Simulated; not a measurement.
**MnPd: what changed settings do**

Aim: change settings of a sound input for MnPd at random, sound and unsound, see how each run ends, and step back from each failure until it runs.

Method: DFT PBE, scalar-relativistic, plane waves, PAW for the reference; the trials change it, as their inputs show.

9 further runs of the same task are left out: 2 for a known fault of the program, 5 that didn't finish, 2 set aside as unsound or not needed.

## (1) The structure to begin with

Symmetry: Pm-3m, No. 221, cubic system. The conventional cell has a = 3.110 Å, b = 3.110 Å, c = 3.110 Å, α = 90.00°, β = 90.00°, γ = 90.00°. Around Mn (site symmetry m-3m) lie 8 Pd at 2.69 Å. Pd (site symmetry m-3m) is surrounded by 8 Mn at 2.69 Å.

Coordinates:

```xyz
2
Lattice="3.1101 0.0000 0.0000 0.0000 3.1101 0.0000 0.0000 0.0000 3.1101" Properties=species:S:1:pos:R:3 pbc="T T T"
Mn    0.0000    0.0000    0.0000
Pd    1.5551    1.5551    1.5551
```

The structure comes from the Materials Project (structure only); it is used as listed.

## (2) The reference input

The input, input.yaml:

```yaml
crystal:
  lattice:
    - [3.11012508, 0.0, 0.0]
    - [0.0, 3.11012508, 0.0]
    - [0.0, 0.0, 3.11012508]
  atoms:
    - { symbol: Mn, position: [0.0, 0.0, 0.0], spin: 4.0 }
    - { symbol: Pd, position: [0.5, 0.5, 0.5], spin: 1.0 }
basis:
  ecutwfc: 420
kpoints:
  mp_grid: { grid: [6, 6, 6] }
hamiltonian:
  xc: pbe
scf:
  occupations: { method: gaussian, width: 0.1 }
  lower_state_search: "off"
output:
  forces: true
  stress: true
  eigenvalues: true
  populations: true
magnetization:
  spin_polarized: true
```

Its results, from an earlier run: -5435.9902 eV/atom at zero smearing, pressure 1.95 GPa, largest force 0.000 eV/Å, no gap on the mesh, site moments Mn +3.93, Pd +0.34 μB, in 15 SCF cycles and 7.3 s.

The inputs are trials, many of them unsound on purpose. Their numbers show the effect of the settings and aren't properties of the material. Energies are extrapolated to zero smearing. Many trials also carry a cap on SCF cycles, which stays when other changes are undone.

## (3) Trial 1

The input, input.yaml:

```yaml
crystal:
  lattice:
    - [3.11012508, 0.0, 0.0]
    - [0.0, 3.11012508, 0.0]
    - [0.0, 0.0, 3.11012508]
  atoms:
    - { symbol: Mn, position: [0.0, 0.0, 0.0], spin: 4.33 }
    - { symbol: Pd, position: [0.5, 0.5, 0.5], spin: 0.37 }
basis:
  ecutwfc: 420
kpoints:
  mp_grid: { grid: [2, 2, 2] }
hamiltonian:
  xc: pbe
  hubbard: { sites: [{ species: Mn, l: d, u: 6.1, j: 0.39 }] }
scf:
  occupations: { method: methfessel_paxton }
  lower_state_search: "off"
output:
  forces: true
  stress: true
  eigenvalues: true
  populations: true
magnetization:
  spin_polarized: true
```

Run with:

```console
$ dft run input.yaml --threads 1 --pin off --max-ram 1331MiB --backend cpu --events-out ev --progress --plain --runs-dir out
```

Standard output:

```text
Warning: RAYON_NUM_THREADS=1 ignored (pool sized by the plan → 1); use --threads N
Mn: projections on atomic orbitals take those of the free atom [Ne] 3s2 3p6 3d5 4s2, of charge +0.00 (hamiltonian.pseudopotentials.projection_atoms); the dataset's partial waves leave at most 9.0e-7 of an orbital's norm unspanned inside its sphere
Pd: projections on atomic orbitals take those of the free atom [Ar 3d10] 4s2 4p6 4d10, of charge +0.00 (hamiltonian.pseudopotentials.projection_atoms); the dataset's partial waves leave at most 1.0e-5 of an orbital's norm unspanned inside its sphere
Engine: dft, x86_64-unknown-linux-gnu
Pseudopotentials: kind: paw
Pseudopotential: Mn, paw, valence charge 15, recommended cutoff 420 eV (normal), Mn.paw
Pseudopotential: Pd, paw, valence charge 18, recommended cutoff 420 eV (normal), Pd.paw
Functional definition: PBE
  parameter kappa = 0.804
  parameter beta = 0.06672455060314922
  exchange = pbe_x(kappa = kappa, mu = beta*pi^2/3)
  correlation = pbe_c(beta = beta)
Crystal: 2 atoms, lattice volume = 30.084 Å³
Basis set: ecut = 420 eV, 619 PW (Γ), exchange–correlation on 48×48×48 points (8 copies of the dense FFT grid, shifted against one another)
Bands: 23, of which v1, the nominal top of the filled ones, is band 17 counted from 1 (16 counted from 0)
Symmetry: 48 space group operations
Space group: Pm-3m (ITA 221), of the structure as read, at distance tolerance 3.1e-5 Å
Magnetic group: BNS 221.92 (UNI 1594), of the structure as read, at distance tolerance 3.1e-5 Å
k-points: 4 of 8
Non-local potential: Mn, projectors of the file, l = 0: 3, l = 1: 2, l = 2: 3, l = 3: 1
Non-local potential: Pd, projectors of the file, l = 0: 2, l = 1: 2, l = 2: 2, l = 3: 1
PAW form: soft (Blöchl's): semilocal exchange-correlation on the pseudo side does not see the compensation charge
PAW one-centre angular grid: Mn, 590 points (default); XC on 64 Gauss nodes
PAW one-centre angular grid: Pd, 590 points (default); XC on 64 Gauss nodes
Initial density: superposition of atomic densities (chi_scale 0.1, normalization cell)
Starting moments: Σ|m| = 4.7 μB on 2 of 2 sites
Initial wavefunctions: pseudopotential atomic-orbital guess
Functional: x = pbe(κ = 0.804, μ = 0.2195149727645171), c = pbe(β = 0.06672455060314922)
SCF iter   1: F=—  HF=-10871.482695 eV  |F-HF|=—  |Δ(HF+E_count)|=         —  Δρ=1.56e-1 (↑1.46e-1 ↓1.56e-1)  dr2=3.76e1  dr2_m=6.22e-2  M=4.300 μB ∫|m|=4.337 μB  β_m=0.30  ethr=3.10e-3  ⟨swp⟩=4.6  Hψ=691  notcnv=0
preconditioner: auto → none  [insulator: Δε(μ)=0.121 eV  Ē_g=9.692 eV  σ=0.100 eV  W_gap=0.84  n_scr=6 (ndim 8)  ℏωp=27.9 eV  f_vac=0.000  D(μ)=3.32/eV (n_scr^D=32)  ε∞_Penn≈9.3]
SCF iter   2: F=—  HF=-10874.204310 eV  |F-HF|=—  |Δ(HF+E_count)|=    2.72e0  S|Δr|=    0.00e0  Δρ=1.34e-1 (↑1.33e-1 ↓1.34e-1)  dr2=2.47e1  dr2_m=2.14e-1  M=5.250 μB ∫|m|=5.250 μB  β_m=0.30  ethr=3.10e-3  ⟨swp⟩=3.9  Hψ=528  notcnv=0  defer=7
SCF iter   3: F=—  HF=-10869.263033 eV  |F-HF|=—  |Δ(HF+E_count)|=    4.94e0  S|Δr|=    0.00e0  Δρ=6.71e-2 (↑4.43e-2 ↓6.71e-2)  dr2=3.23e0  dr2_m=3.00e-1  M=5.379 μB ∫|m|=5.379 μB  β_m=0.30  ethr=3.10e-3  ⟨swp⟩=3.4  Hψ=450  notcnv=0  defer=10
SCF iter   4: F=—  HF=-10868.987964 eV  |F-HF|=—  |Δ(HF+E_count)|=   2.75e-1  S|Δr|=    0.00e0  Δρ=3.52e-2 (↑2.60e-2 ↓3.52e-2)  dr2=1.69e-1  dr2_m=2.30e-1  M=6.000 μB ∫|m|=6.000 μB  β_m=1.00  ethr=3.10e-3  ⟨swp⟩=2.0  Hψ=308  notcnv=0  defer=10
SCF iter   5: F=—  HF=-10869.043124 eV  |F-HF|=—  |Δ(HF+E_count)|=   5.52e-2  S|Δr|=    0.00e0  Δρ=7.19e-3 (↑7.19e-3 ↓5.30e-3)  dr2=4.00e-2  dr2_m=1.24e-3  M=6.000 μB ∫|m|=6.000 μB  β_m=0.30  ethr=5.11e-4  ⟨swp⟩=2.5  Hψ=326  notcnv=0  defer=10
SCF iter   6: F=—  HF=-10869.109285 eV  |F-HF|=—  |Δ(HF+E_count)|=   6.62e-2  S|Δr|=    0.00e0  Δρ=9.87e-3 (↑9.87e-3 ↓4.35e-3)  dr2=6.52e-2  dr2_m=4.11e-3  M=6.000 μB ∫|m|=6.000 μB  β_m=0.30  ethr=1.21e-4  ⟨swp⟩=2.2  Hψ=315  notcnv=0  defer=10
SCF iter   7: F=—  HF=-10869.125341 eV  |F-HF|=—  |Δ(HF+E_count)|=   1.61e-2  S|Δr|=    0.00e0  Δρ=4.99e-3 (↑4.99e-3 ↓1.43e-3)  dr2=8.52e-3  dr2_m=1.99e-3  M=6.000 μB ∫|m|=6.000 μB  β_m=0.30  ethr=1.21e-4  ⟨swp⟩=2.1  Hψ=246  notcnv=0  defer=10
SCF iter   8: F=—  HF=-10869.137640 eV  |F-HF|=—  |Δ(HF+E_count)|=   1.23e-2  S|Δr|=    0.00e0  Δρ=2.26e-3 (↑2.26e-3 ↓1.38e-3)  dr2=4.83e-4  dr2_m=8.51e-4  M=6.000 μB ∫|m|=6.000 μB  β_m=0.30  ethr=2.58e-5  ⟨swp⟩=1.8  Hψ=250  notcnv=0  defer=10
Mixer restart at iter 8: flushing history
spin-set hold released at iteration 8 (site moments contracting): the magnetisation degrees of freedom join the quasi-Newton model from the next iteration; the mixer history was flushed
SCF iter   9: F=—  HF=-10869.144756 eV  |F-HF|=—  |Δ(HF+E_count)|=   7.12e-3  S|Δr|=    0.00e0  Δρ=1.45e-3 (↑1.25e-3 ↓1.45e-3)  dr2=4.78e-5  dr2_m=4.78e-4  M=6.000 μB ∫|m|=6.000 μB  β_m=0.62  ethr=1.46e-6  ⟨swp⟩=2.2  Hψ=313  notcnv=0  defer=10
SCF iter  10: F=—  HF=-10869.153281 eV  |F-HF|=—  |Δ(HF+E_count)|=   8.52e-3  S|Δr|=    0.00e0  Δρ=2.35e-3 (↑2.35e-3 ↓1.79e-3)  dr2=5.46e-3  dr2_m=1.11e-4  M=6.000 μB ∫|m|=6.000 μB  β_m=0.46  ethr=1.45e-7  ⟨swp⟩=2.9  Hψ=352  notcnv=0  defer=10
SCF iter  11: F=—  HF=-10869.151973 eV  |F-HF|=—  |Δ(HF+E_count)|=   1.31e-3  S|Δr|=    0.00e0  Δρ=2.20e-4 (↑2.20e-4 ↓1.84e-4)  dr2=1.11e-6  dr2_m=1.09e-5  M=6.000 μB ∫|m|=6.000 μB  β_m=0.73  ethr=1.45e-7  ⟨swp⟩=2.8  Hψ=371  notcnv=0  defer=10
SCF iter  12: F=—  HF=-10869.151979 eV  |F-HF|=—  |Δ(HF+E_count)|=   5.51e-6  S|Δr|=    0.00e0  Δρ=5.27e-5 (↑4.56e-5 ↓5.27e-5)  dr2=1.61e-7  dr2_m=6.08e-7  M=6.000 μB ∫|m|=6.000 μB  β_m=0.84  ethr=3.36e-9  ⟨swp⟩=2.0  Hψ=307  notcnv=0  defer=10
SCF iter  13: F=—  HF=-10869.151979 eV  |F-HF|=—  |Δ(HF+E_count)|=   6.44e-7  S|Δr|=    0.00e0  Δρ=2.97e-5 (↑2.97e-5 ↓1.64e-5)  dr2=3.11e-7  dr2_m=5.09e-8  M=6.000 μB ∫|m|=6.000 μB  β_m=0.66  ethr=3.03e-10  ⟨swp⟩=7.5  Hψ=825  notcnv=0
SCF iter  14: F=-10869.151979 eV  HF=-10869.151979 eV  |F-HF|=4.00e-11  |Δ(HF+E_count)|=   1.25e-7  S|Δr|=    0.00e0  Δρ=3.37e-6 (↑3.37e-6 ↓2.22e-6)  dr2=1.40e-9  dr2_m=1.65e-9  M=6.000 μB ∫|m|=6.000 μB  ethr=3.03e-10  ⟨swp⟩=2.9  Hψ=686  notcnv=0
SCF 1 converged in 14 iterations: F = -10869.151979 eV  dr2 = 1.40e-9
this state was not tested for a lower state beside it, because cold or Methfessel-Paxton smearing, or corrected tetrahedra, fill the levels in a way that the test cannot read (fill_not_monotonic; see scf.lower_state_search)
SCF converged after 14 iterations
Magnetization: 6.0000 μB (19.5000 up, 13.5000 down)
Absolute magnetization: 6.0000 μB (∫|ρ↑−ρ↓|, with the PAW one-centre terms)
Spin contamination: 0.0073 ħ² per cell (⟨S²⟩ above its minimum at these occupations)
Per-site moments (μB) at R_I (Å): [(4.705108141096773, 1.1110470228936828), (0.47337158501646764, 1.1110470228936828)]
Free energy (F): -10869.151979 eV
Harris-Foulkes:  -10869.151979 eV  (|F-HF|=4.00e-11)
Internal energy: -10869.147312 eV  (E = F + TS)
E sigma→0 (E₀):  -10869.150812 eV
Entropy (-TS):   -0.004667 eV (-2.333 meV/atom)
Fermi energy:    17.317363 eV
--- Per-component energies (eV) ---
  E_band       = -405.526939
  E_kinetic    = 815.326775
  E_local      = -3731.790037  (includes V_loc(G=0)·N_el)
  E_nonlocal   = 469.111497
  E_hartree    = 1522.829329
  E_xc         = -281.387935
  E_vxc        = -355.843985  (∫ρ·V_xc dr)
  E_hubbard    = 0.584537  (on-site DFT+U / exact-exchange correction)
  E_vhub       = -13.637407  (the Hubbard potential's part of the band-sum identity)
  E_paw        = -5055.375629  (= ΣΔE_a)
  E_vpaw       = -634.355026  (= ΣTr[D̂ρ^β])
  E_aug_tail   = 0.000204  (compensation charges beyond the density's cutoff)
  E_ewald      = -4608.446054
  E_smearing   = -0.004667  (= −TS)
  E_closure    = 0.000000  (closes the sum)
  Σ components = -10869.151979   (vs F -10869.151979, Δ=0.00e0)
--- DFT+U+J on-site energies (Liechtenstein; fll double counting; per corrected site; eV) ---
  site 0 (l=d): U=6.1000  J=0.3900  Tr N=5.1862  E_int=62.954563  E_dc=62.370026  E_U=0.584537
--- Forces (eV/Å), atoms counted from 1 ---
  atom   1  Mn     0.00000000     0.00000000    -0.00000000
  atom   2  Pd    -0.00000000     0.00000000     0.00000000
  max |Σ_I F_I| component: 1.85e-28 eV/Å
--- Stress (GPa, compression-positive) ---
       28.311730       0.000000       0.000000
        0.000000      28.311730       0.000000
        0.000000       0.000000      28.311730
  P = ⅓ Tr σ = 28.3117 GPa (283.117 kbar)
--- Band table (eV; the first three rows and the last of 8) ---
  k-point 0 ↑: bands = ["-66.7200", "-64.7206", "-33.4467", "-33.4467", "-33.4467", "-32.4562", "-32.4562", "-32.4562", "8.8488", "9.8357", "9.8357", "11.4917", "11.4917", "11.4917", "14.4549", "14.4549", "16.0413", "16.0413", "16.0413", "24.4900", "24.4900", "24.4900", "31.0278"]
  k-point 1 ↑: bands = ["-66.7158", "-64.7215", "-33.4684", "-33.4312", "-33.4312", "-32.5318", "-32.4686", "-32.4686", "10.4921", "10.5106", "11.2753", "11.2753", "11.7780", "12.0533", "13.6378", "14.6627", "14.6627", "14.7301", "15.6534", "17.2972", "30.1079", "31.0173", "31.0173"]
  k-point 2 ↑: bands = ["-66.7231", "-64.7181", "-33.4898", "-33.4898", "-33.4283", "-32.4979", "-32.4979", "-32.4605", "9.6119", "10.0825", "10.8053", "10.8053", "12.1412", "13.6158", "14.9017", "15.9406", "15.9406", "16.2810", "16.7824", "16.7824", "22.6296", "23.1692", "31.1345"]
  k-point 3 ↓: bands = ["-66.4143", "-59.7187", "-32.2149", "-32.2149", "-32.2149", "-28.5602", "-28.5602", "-28.5602", "13.6659", "13.6659", "13.6659", "16.7299", "16.7299", "19.0171", "19.0171", "19.0171", "22.4066", "22.4066", "25.9653", "26.2166", "26.2485", "26.2485", "26.2485"]
Occupation matrices written to <dir>
--- Löwdin populations: 2 sites ---
  site symbol       q [e]    m [muB]
     0     Mn     14.2230     4.8314
     1     Pd     17.5658     0.2244
  spilling = 0.036701 (of n_electrons = 33.000000)
```

It took 4.6 s on 1 thread of an x86-64 CPU, shared host; peak memory 0.31 GiB.

The run converges in 14 SCF iterations on 4 irreducible k-points: pressure 28.31 GPa, no gap on the mesh, cell moment 6.00 μB. It warns that the count of filled bands differs between k-points; that the state wasn't tested for a lower one. Under a U the state reached may not be the lowest.

## (4) Trial 2

input.yaml, as its differences from that of step 2:

```diff
@@ -6,4 +6,4 @@
   atoms:
-    - { symbol: Mn, position: [0.0, 0.0, 0.0], spin: 4.0 }
-    - { symbol: Pd, position: [0.5, 0.5, 0.5], spin: 1.0 }
+    - { symbol: Mn, position: [0.0, 0.0, 0.0], spin: 4.33 }
+    - { symbol: Pd, position: [0.5, 0.5, 0.5], spin: 0.37 }
 basis:
@@ -13,3 +13,3 @@
 hamiltonian:
-  xc: pbe
+  xc: revpbe
 scf:
@@ -17,2 +17,3 @@
   lower_state_search: "off"
+  max_iter: 100
 output:
```

Run with:

```console
$ dft run input.yaml --threads 1 --pin off --max-ram 1331MiB --backend cpu --events-out ev --progress --plain --runs-dir out
```

Standard output:

```text
[... 45 lines left out ...]
SCF 1 converged in 14 iterations: F = -10880.916840 eV  dr2 = 1.84e-9
SCF converged after 14 iterations
Magnetization: 4.4014 μB (18.7007 up, 14.2993 down)
Absolute magnetization: 4.4973 μB (∫|ρ↑−ρ↓|, with the PAW one-centre terms)
Spin contamination: 0.1231 ħ² per cell (⟨S²⟩ above its minimum at these occupations)
Per-site moments (μB) at R_I (Å): [(3.956229820885061, 1.1110470228936828), (0.33109600991615856, 1.1110470228936828)]
Free energy (F): -10880.916840 eV
Harris-Foulkes:  -10880.916840 eV  (|F-HF|=6.67e-9)
Internal energy: -10880.908358 eV  (E = F + TS)
E sigma→0 (E₀):  -10880.912599 eV
Entropy (-TS):   -0.008482 eV (-4.241 meV/atom)
Fermi energy:    17.215126 eV
--- Per-component energies (eV) ---
  E_band       = -396.847421
  E_kinetic    = 814.374446
  E_local      = -3726.129754  (includes V_loc(G=0)·N_el)
  E_nonlocal   = 464.325791
  E_hartree    = 1519.972906
  E_xc         = -281.341785
  E_vxc        = -355.260030  (∫ρ·V_xc dr)
  E_paw        = -5063.550420  (= ΣΔE_a)
  E_vpaw       = -634.105590  (= ΣTr[D̂ρ^β])
  E_aug_tail   = 0.000205  (compensation charges beyond the density's cutoff)
  E_ewald      = -4608.446054
  E_core_change = -0.113693  (= ΣΔE_core)
  E_smearing   = -0.008482  (= −TS)
  E_closure    = -0.000000  (closes the sum)
  Σ components = -10880.916840   (vs F -10880.916840, Δ=0.00e0)
--- Forces (eV/Å), atoms counted from 1 ---
  atom   1  Mn    -0.00000000    -0.00000000    -0.00000000
  atom   2  Pd     0.00000000    -0.00000000    -0.00000000
  max |Σ_I F_I| component: 8.55e-30 eV/Å
--- Stress (GPa, compression-positive) ---
        5.214098       0.000000      -0.000000
        0.000000       5.214098       0.000000
        0.000000       0.000000       5.214098
  P = ⅓ Tr σ = 5.2141 GPa (52.141 kbar)
--- Band table (eV; the first three rows and the last of 40) ---
  k-point 0 ↑: bands = ["-67.4552", "-64.0139", "-33.1873", "-33.1873", "-33.1873", "-32.6685", "-32.6685", "-32.6685", "9.3653", "11.9924", "11.9924", "14.1062", "14.1062", "14.1062", "15.5472", "15.5472", "16.5305", "16.5305", "16.5305", "24.9970", "24.9970", "24.9970", "31.4728"]
  k-point 1 ↑: bands = ["-67.4543", "-64.0134", "-33.1950", "-33.1802", "-33.1802", "-32.6839", "-32.6742", "-32.6742", "9.8568", "12.2021", "12.2431", "14.1027", "14.1027", "14.2549", "15.3020", "15.6419", "16.0964", "16.0964", "16.3562", "22.6566", "26.0012", "26.0012", "31.3140"]
  k-point 2 ↑: bands = ["-67.4525", "-64.0125", "-33.2102", "-33.1654", "-33.1654", "-32.7145", "-32.6861", "-32.6861", "11.1532", "12.7319", "12.7779", "14.1593", "14.1593", "14.6524", "14.6676", "15.2979", "15.2979", "15.8923", "15.9218", "19.2284", "28.4662", "28.4662", "30.9607"]
  k-point 19 ↓: bands = ["-67.1408", "-59.6891", "-32.9024", "-32.9024", "-32.9024", "-28.4681", "-28.4681", "-28.4681", "13.1604", "13.1604", "13.1604", "16.1567", "16.1567", "16.5928", "16.5928", "16.5928", "19.9957", "19.9957", "25.6288", "25.6358", "25.6358", "25.6358", "25.8674"]
--- Löwdin populations: 2 sites ---
  site symbol       q [e]    m [muB]
     0     Mn     14.9306     4.1683
     1     Pd     17.4341     0.3233
  spilling = 0.019253 (of n_electrons = 33.000000)
```

It took 6.3 s on 1 thread of an x86-64 CPU, shared host; peak memory 0.32 GiB.

The run converges in 14 SCF iterations on 20 irreducible k-points: pressure 5.21 GPa, no gap on the mesh, cell moment 4.40 μB.

(Continued in part 2 of 2.)
